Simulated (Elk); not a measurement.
## Deep levels in Mg

```yaml
crystal:
  lattice:
    - [3.05030, 0.00000, 0.00000]
    - [-1.52515, 2.64164, 0.00000]
    - [0.00000, 0.00000, 3.04484]
  atoms:
    - { symbol: Mg, position: [0.00000, 0.00000, 0.00000] }
```

Structure from Materials Project entry mp-1055956 (possibly hypothetical), not relaxed further.

Theory: Elk 11.2.3 with local patches, DFT, PBE, all-electron APW+lo, Dirac cores, scalar-relativistic bands.

Sampling and basis: a Γ-centred 11×11×9 k mesh, Fermi–Dirac smearing of 0.0272 eV, R·Kmax = 8 on the mean sphere radius, lmax = 10, no spin polarisation; local orbitals for empty d or f shells were added to the species files; no run of a second program bears this one out, and levels, gaps and moments can depend on Elk's basis and start.

Levels are Kohn–Sham eigenvalues in eV below the Fermi level. Cores are solved by the Dirac equation on point nuclei, without Breit or QED terms; the bands are scalar-relativistic. These are initial-state values: measured binding energies are usually larger (except deep s levels of the heaviest atoms), while splittings and shifts carry over better.

Mg (sphere radius 2.20 bohr, 10.48 e inside): 1s 1255.75

Shifts from these values (positive: deeper below the Fermi level) under changes of the run:

| change | Mg 1s (eV) |
| --- | --- |
| volume scaled by 0.94 | -0.08 |
| volume scaled by 0.98 | -0.03 |
| volume scaled by 1.01 | +0.01 |
| volume scaled by 1.04 | +0.05 |
| volume scaled by 0.96 | -0.05 |
| volume scaled by 0.99 | -0.01 |
| volume scaled by 1.02 | +0.03 |
| volume scaled by 1.06 | +0.08 |

Time and hardware: 9 timed runs behind this took 6.4 to 17 s of wall time each (median 10 s), on one thread of Arm Neoverse N1 or Intel Xeon 6975P-C (Granite Rapids). Launch command: `OMP_NUM_THREADS=1 elk`. The hosts were shared with other jobs, which can slow a run.
